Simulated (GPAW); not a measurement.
# In (I4/mmm) in GPAW: notebook

One crystal, In, is run at these levels: PBEsol, LDA; tasks: band structure, equation of state.

Everything below comes from runs of GPAW 26.7.0. Logs are shortened: lines on timing, memory, paths and dates and some standing lists are left out, and cuts for length are marked. The log counts tension as positive stress, the text compression.

## 1. The structure

It takes space group I4/mmm (No. 139, tetragonal). Conventional cell: a = 3.251 Å, b = 3.251 Å, c = 4.947 Å, α = 90.00°, β = 90.00°, γ = 90.00°. In (site symmetry 4/mmm) is surrounded by 12 In at 3.25 to 3.38 Å.

## 2. Band structure, PBEsol

The input, run.py:

```python
from ase import Atoms
from ase.dft.bandgap import bandgap
from ase.io import write
from ase.units import GPa
from gpaw import GPAW, PW, setup_paths

setup_paths.insert(0, '.')

atoms = Atoms(['In'],
              cell=[[-1.62547, 1.62547, 2.4737],
                    [1.62547, -1.62547, 2.4737],
                    [1.62547, 1.62547, -2.4737]],
              scaled_positions=[[0.0, 0.0, 0.0]],
              pbc=True)

calc = GPAW(mode=PW(600),
            xc='PBEsol',
            kpts={'size': (9, 9, 9), 'gamma': True},
            occupations={'name': 'fermi-dirac', 'width': 0.05},
            nbands=14,
            convergence={'density': 1e-05, 'energy': 1e-05},
            maxiter=150,
            txt='gpaw.txt')
atoms.calc = calc
energy = atoms.get_potential_energy()
forces = atoms.get_forces()
stress = atoms.get_stress()
calc.write('gs.gpw')
write('result.traj', atoms)
print(f'Energy: {energy:.6f} eV')
print('Forces (eV/A):')
print(forces.round(4))
print('Stress (GPa):', (stress / GPa).round(3))
print('Fermi level:', round(calc.get_fermi_level(), 4), 'eV')
print(f'Gap: {bandgap(calc)[0]:.4f} eV, direct: {bandgap(calc, direct=True)[0]:.4f} eV')

path = atoms.cell.bandpath('GXYSGZS1NPY1Z,XP', npoints=80, eps=1e-4)
bs_calc = calc.fixed_density(kpts=path, symmetry='off', nbands=22,
                             convergence={'bands': 'CBM+6.0', 'eigenstates': 1e-6}, txt='bands.txt')
bs = bs_calc.band_structure()
bs.write('bs.json')
print(f'Gap on the path: {bandgap(bs_calc)[0]:.4f} eV')
```

Potentials or basis: PAW data sets generated in the run's folder for this functional, pw.

Run with:

```sh
gpaw-setup -f PBEsol In
OMP_NUM_THREADS=1 python run.py
```

gpaw.txt:

```text
__  _  _
 | _ |_)|_||  |
 |__||  | ||/\| - 26.7.0

Input parameters:
  mode=PW(ecut=600.0),
  convergence={'density': 1e-05, 'energy': 1e-05},
  kpts=MonkhorstPack(size=(9, 9, 9), gamma=True),
  maxiter=150,
  nbands=14,
  occupations=Occupations(name='fermi-dirac', width=0.05),
  xc=XC(name='PBEsol')

Diagonalizing LCAO Hamiltonian
Converting LCAO to pw mode

       In

Atoms  # Å, Bohr magnetons
|   | symbol |        x |        y |        z |    initial magnetic moments |
|---|--------|----------|----------|----------|-----------------------------|
| 0 |     In | 0.000000 | 0.000000 | 0.000000 | ( 0.0000,  0.0000,  0.0000) |

Unit cell  # Å
| periodic |         x |         y |         z |  lengths |     angles |
|----------|-----------|-----------|-----------|----------|------------|
|      yes | -1.625470 |  1.625470 |  2.473700 | 3.376906 | 122.452932 |
|      yes |  1.625470 | -1.625470 |  2.473700 | 3.376906 | 122.452932 |
|      yes |  1.625470 |  1.625470 | -2.473700 | 3.376906 |  85.801437 |

Number of symmetries: 16
Symmetry operations  # r_c * U_cc + t_c -> r_c
|    | kind |            matrix            |
|----|------|------------------------------|
|  0 |  σ   |  1, 1, 1,  0, 0,-1,  0,-1, 0 |
|  1 |  C4  |  1, 1, 1,  0, 0,-1, -1, 0, 0 |
|  2 |  E   |  1, 0, 0,  0, 1, 0,  0, 0, 1 |
|  3 |  σ   |  1, 0, 0,  0, 1, 0, -1,-1,-1 |
|  4 |  σ   |  0, 1, 0,  1, 0, 0,  0, 0, 1 |
|  5 |  C2  |  0, 1, 0,  1, 0, 0, -1,-1,-1 |
|  6 |  C2  |  0, 0, 1, -1,-1,-1,  1, 0, 0 |
|  7 |  S4  |  0, 0, 1, -1,-1,-1,  0, 1, 0 |
|  8 |  C4  |  0, 0,-1,  1, 1, 1,  0,-1, 0 |
|  9 |  σ   |  0, 0,-1,  1, 1, 1, -1, 0, 0 |
| 10 |  σ   |  0,-1, 0, -1, 0, 0,  1, 1, 1 |
| 11 |  C2  |  0,-1, 0, -1, 0, 0,  0, 0,-1 |
| 12 |  C2  | -1, 0, 0,  0,-1, 0,  1, 1, 1 |
| 13 |  i   | -1, 0, 0,  0,-1, 0,  0, 0,-1 |
| 14 |  S4  | -1,-1,-1,  0, 0, 1,  1, 0, 0 |
| 15 |  C2  | -1,-1,-1,  0, 0, 1,  0, 1, 0 |

BZ-sampling:
  Number of BZ points: 729
  Number of IBZ points: 75

  Monkhorst-Pack size: [9, 9, 9]
  Monkhorst-Pack shift: [0, 0, 0]

K-points  # in reciprocal-cell coordinates
|     |                                coordinates |     weight |
|-----|--------------------------------------------|------------|
|   0 | (  0.00000000,   0.00000000,   0.00000000) | 0.00137174 |
|   1 | (  0.11111111,  -0.11111111,   0.00000000) | 0.00548697 |
|   2 | (  0.11111111,  -0.11111111,   0.11111111) | 0.00548697 |
|   3 | (  0.11111111,   0.00000000,   0.00000000) | 0.01097394 |
|   4 | (  0.11111111,   0.11111111,  -0.11111111) | 0.00274348 |
|   5 | (  0.22222222,  -0.22222222,   0.00000000) | 0.00548697 |
|   6 | (  0.22222222,  -0.22222222,   0.11111111) | 0.01097394 |
|   7 | (  0.22222222,  -0.22222222,   0.22222222) | 0.00548697 |
|   8 | (  0.22222222,  -0.11111111,   0.00000000) | 0.02194787 |
|   9 | (  0.22222222,  -0.11111111,   0.11111111) | 0.01097394 |
| ... |                                            |            |
|  74 | (  0.44444444,   0.44444444,   0.44444444) | 0.01097394 |

Plane wave coefficients: 901
Cutoff: 600.0 eV

Spin-components: 1 (collinear spins)
Bands:           14
Projectors:      6
Spin-degeneracy: 2
Datatype:        complex128

Parallelization:
  kpt:    1
  domain: 1
  band:   1

Density:
  Valence electrons: 13.0
  Components: 1
  Grid points: [20 20 20]
  Charge: 0.0  # |e|

Potential:
  Grid points: [20 20 20]

species:
  In:
    name:    Indium
    Z:       49.0
    valence: 13
    core:    36
    charge:  0.0  # [|e|]
    compensation charges:
      type: gauss
      rc: 0.36  # [Å]
      lmax: 2
    cutoffs:
      filter: 2.09  # [Å]
      core: 2.48  # [Å]
    projectors
    | kind |    occ | energy [eV] | rcut [Å] |
    |------|--------|-------------|----------|
    |   5s |  2.000 |      -8.248 |    1.185 |
    |   5p |  1.000 |      -2.521 |    1.244 |
    |   4d | 10.000 |     -18.596 |    1.148 |
    |    s |        |      18.964 |    1.185 |
    |    p |        |      24.691 |    1.244 |
    |    d |        |       8.615 |    1.148 |

    Using partial waves for In as LCAO basis

Reference energy: -159902.609223  # eV

eigensolver:
[... 26 lines left out ...]
convergence criteria:
- Maximum integral of absolute [dens]ity change: 1e-05 electrons / valence electron
- Maximum [total energy] change in last 3 cyles: 1e-05 eV / valence electron
- Maximum integral of absolute [eigenst]ate change: 4e-08 eV^2 / valence electron
maximum number of iterations: 150

SCF iterations
|iter     | |      energy | eigst |  dens |
|---------|-|-------------|-------|-------|
|iter:   1| |   -3.221750 | -0.45 |       |
|iter:   2| |   -3.217469 | -2.45 | -1.56 |
|iter:   3| |   -3.186925 | -2.69 | -1.60 |
|iter:   4| |   -3.186156 | -3.81 | -2.07 |
|iter:   5| |   -3.186256 | -4.53 | -2.68 |
|iter:   6| |   -3.186264c| -6.16 | -3.62 |
|iter:   7| |   -3.186264c| -6.97 | -4.18 |
|iter:   8| |   -3.186264c| -8.35c| -5.36c|

Converged in 8 steps
Energy contributions relative to reference atoms: (reference = -159902.609223)

Energy contributions:
  Kinetic:          10.330865
  Coulomb:          -9.451421
  Zero:              0.159395
  External:          0.000000
  Xc:               -4.222540
  Entropy:          -0.005127
  Spinorbit:         0.000000
  ----------------------------
  Free energy:      -3.188828
  Extrapolated:     -3.186264

dipole moment: (-5.505081, -5.505081, -8.377834)  # |e|*Ang

Fermi level: 6.863
Eigenvalues  # (at kpt = [0.000, 0.000, 0.000])
| band index |      eig [eV] | occ [0-2] |
|------------|---------------|-----------|
|          0 |        -7.714 |     2.000 |
|          1 |        -7.607 |     2.000 |
|          2 |        -7.607 |     2.000 |
|          3 |        -7.524 |     2.000 |
|          4 |        -7.415 |     2.000 |
|          5 |        -2.744 |     2.000 |
|          6 |        17.318 |     0.000 |
|          7 |        17.318 |     0.000 |
|          8 |        17.482 |     0.000 |
|          9 |        18.474 |     0.000 |
|         10 |        20.772 |     0.000 |
|         11 |        20.894 |     0.000 |
|         12 |        20.894 |     0.000 |
|         13 |        22.200 |     0.000 |

No gap
No difference between direct/indirect transitions

Forces  # eV/Ang
|       x |        y |       z |
|---------|----------|---------|
| 0.00000 | -0.00000 | 0.00000 |  # In   0

Stress tensor  # eV/Ang^3
|        x |        y |        z |
|----------|----------|----------|
| 0.007603 | 0.000000 | 0.000000 |
| 0.000000 | 0.007603 | 0.000000 |
| 0.000000 | 0.000000 | 0.006561 |

# Writing to gs.gpw (mode='')
```

Wall time 21 s (1 thread of Arm Neoverse V2, shared host); peak memory 0.2 GiB.

What came out:

```yaml
Free_energy: -3.1888 eV
Pressure: -1.2 GPa
Band_gap_along_the_path: none (metal or under the smearing width)
```

Levels at the corners of the path, in eV from the Fermi level:
```
point  band 4  band 5  band 6  band 7  band 8  band 9
    Γ  -14.39  -14.28   -9.61   10.46   10.46   10.62
    X  -14.17  -14.08   -2.04   -1.70    3.44    3.87
    Y  -14.28  -14.16   -1.71   -0.32    0.06    1.27
    S  -14.27  -14.19   -2.56   -1.28   -0.58    6.07
    Γ  -14.39  -14.28   -9.61   10.46   10.46   10.62
    Z  -14.14  -14.14   -2.97   -2.75    4.65    4.65
   S1  -14.27  -14.19   -2.56   -1.28   -0.58    6.07
    N  -14.19  -14.15   -4.35   -3.45    7.45    9.07
    P  -14.27  -14.08   -1.30   -0.13   -0.13    1.67
   Y1  -14.28  -14.16   -1.71   -0.32    0.06    1.27
    Z  -14.14  -14.14   -2.97   -2.75    4.65    4.65
    X  -14.17  -14.08   -2.04   -1.70    3.44    3.87
    P  -14.27  -14.08   -1.30   -0.13   -0.13    1.67
```

Caveat: spin-orbit coupling is left out, which moves the levels of the heavy elements.

## 3. Band structure, LDA

run.py: that of step 2 with these lines changed.

```diff
@@ -4,5 +4,3 @@
 from ase.units import GPa
-from gpaw import GPAW, PW, setup_paths
-
-setup_paths.insert(0, '.')
+from gpaw import GPAW, PW
 
@@ -16,3 +14,3 @@
 calc = GPAW(mode=PW(600),
-            xc='PBEsol',
+            xc='LDA',
             kpts={'size': (9, 9, 9), 'gamma': True},
```

Potentials or basis: the program's PAW data sets (release 1.2.1) made for this functional, pw.

Run with:

```sh
OMP_NUM_THREADS=1 python run.py
```

It took 20 s on 1 thread of Arm Neoverse V2, shared host; peak memory 0.2 GiB.

Results (log left out):

* Free energy: -3.4255 eV
* Pressure: -2.7 GPa
* Band gap along the path: none (metal or under the smearing width)

Stress tensor (GPa, compression positive):
```
-2.64  0.00  0.00
 0.00 -2.64  0.00
 0.00  0.00 -2.82
```

Levels at the corners of the path, in eV from the Fermi level:
| point | band 4 | band 5 | band 6 | band 7 | band 8 | band 9 |
| --- | --- | --- | --- | --- | --- | --- |
| Γ | -14.34 | -14.23 | -9.60 | 10.38 | 10.38 | 10.53 |
| X | -14.12 | -14.03 | -1.99 | -1.77 | 3.43 | 3.87 |
| Y | -14.23 | -14.11 | -1.82 | -0.28 | 0.11 | 1.35 |
| S | -14.22 | -14.15 | -2.64 | -1.23 | -0.51 | 6.05 |
| Γ | -14.34 | -14.23 | -9.60 | 10.38 | 10.38 | 10.53 |
| Z | -14.09 | -14.09 | -3.03 | -2.70 | 4.64 | 4.64 |
| S1 | -14.22 | -14.15 | -2.64 | -1.23 | -0.51 | 6.05 |
| N | -14.14 | -14.10 | -4.39 | -3.39 | 7.39 | 9.00 |
| P | -14.23 | -14.03 | -1.40 | -0.09 | -0.09 | 1.76 |
| Y1 | -14.23 | -14.11 | -1.82 | -0.28 | 0.11 | 1.35 |
| Z | -14.09 | -14.09 | -3.03 | -2.70 | 4.64 | 4.64 |
| X | -14.12 | -14.03 | -1.99 | -1.77 | 3.43 | 3.87 |
| P | -14.23 | -14.03 | -1.40 | -0.09 | -0.09 | 1.76 |

Caveat: spin-orbit coupling is left out, which moves the levels of the heavy elements.

## 4. Equation of state, LDA

The input, run.py:

```python
from ase import Atoms
from ase.eos import EquationOfState
from ase.io import Trajectory
from ase.units import GPa
from gpaw import GPAW, PW

atoms = Atoms(['In'],
              cell=[[-1.62547, 1.62547, 2.4737],
                    [1.62547, -1.62547, 2.4737],
                    [1.62547, 1.62547, -2.4737]],
              scaled_positions=[[0.0, 0.0, 0.0]],
              pbc=True)

traj = Trajectory('eos.traj', 'w')
volumes, energies = [], []
for x in [0.94, 0.96, 0.98, 1.0, 1.02, 1.04, 1.06]:
    a = atoms.copy()
    a.set_cell(atoms.cell * x**(1 / 3), scale_atoms=True)
    calc = GPAW(mode=PW(600),
                xc='LDA',
                kpts={'size': (9, 9, 9), 'gamma': True},
                occupations={'name': 'fermi-dirac', 'width': 0.05},
                nbands=14,
                convergence={'density': 1e-05, 'energy': 1e-05},
                maxiter=150,
                txt=f'eos-{x:.2f}.txt')
    a.calc = calc
    energies.append(a.get_potential_energy(force_consistent=True))
    volumes.append(a.get_volume())
    p = -a.get_stress()[:3].mean() / GPa
    calc.write(f'eos-{x:.2f}.gpw')
    traj.write(a)
    print(f'{x:.2f} {volumes[-1]:10.4f} A^3 {energies[-1]:14.6f} eV {p:9.3f} GPa', flush=True)

v0, e0, B = EquationOfState(volumes, energies, eos='birchmurnaghan').fit()
print(f'V0 = {v0:.4f} A^3, E0 = {e0:.6f} eV, B0 = {B / GPa:.2f} GPa')
```

Run with:

```sh
OMP_NUM_THREADS=1 python run.py
```

Run time: 72 s. Hardware: 1 thread of Arm Neoverse V2, shared host; peak memory 0.23 GiB.

Results (log left out):

```
Equilibrium volume                        : 24.49 Å³/atom (rough: see the caveat)
Bulk modulus at fixed shape and positions : 47 GPa (rough)
```

Energy against volume, from the lowest point:
| volume (Å³/atom) | energy (meV/atom) |
| --- | --- |
| 24.575 | 0.00 |
| 25.098 | 2.11 |
| 25.621 | 7.05 |
| 26.144 | 14.51 |
| 26.666 | 24.21 |
| 27.189 | 35.85 |
| 27.712 | 49.22 |

Caveat: the minimum lies near or beyond the end of the volumes run; the cell was scaled at fixed shape and fractional positions, which overstates the stiffness of a crystal with free parameters, most of all of layers and chains.

## 5. For comparison

An earlier run on the cell as given: functional PBEsol; potentials or basis PAW data sets generated in the run's folder for this functional; cutoff 600 eV; basis pw; k mesh 11 × 11 × 11; occupations fermi-dirac, width 0.05 eV; no spin polarisation.

- Pressure: -1.3 GPa
- Band gap on the k mesh: none (metal or under the smearing width)

## 6. Overview

```tsv
task	level	potentials or basis	k mesh	band path	band points	pressure (GPa)
band structure	PBEsol	PAW data sets generated in the run's folder for this functional, pw	9 × 9 × 9	GXYSGZS1NPY1Z,XP	80	-1.2
band structure	LDA	the program's PAW data sets (release 1.2.1) made for this functional, pw	9 × 9 × 9	GXYSGZS1NPY1Z,XP	80	-2.7
equation of state	LDA	the program's PAW data sets (release 1.2.1) made for this functional, pw	9 × 9 × 9	-	-	-
single point	PBEsol	PAW data sets generated in the run's folder for this functional, pw	11 × 11 × 11	-	-	-1.3
```

Alike in all rows: no spin polarisation; cell as given; cutoff (eV) 600; smearing fermi-dirac 0.05 eV.

Caveats: spin-orbit coupling is left out, which moves the levels of the heavy elements (some runs); the minimum lies near or beyond the end of the volumes run (some runs); the cell was scaled at fixed shape and fractional positions, which overstates the stiffness of a crystal with free parameters, most of all of layers and chains (some runs).

Absolute energies hang on the potentials; compare differences alone.
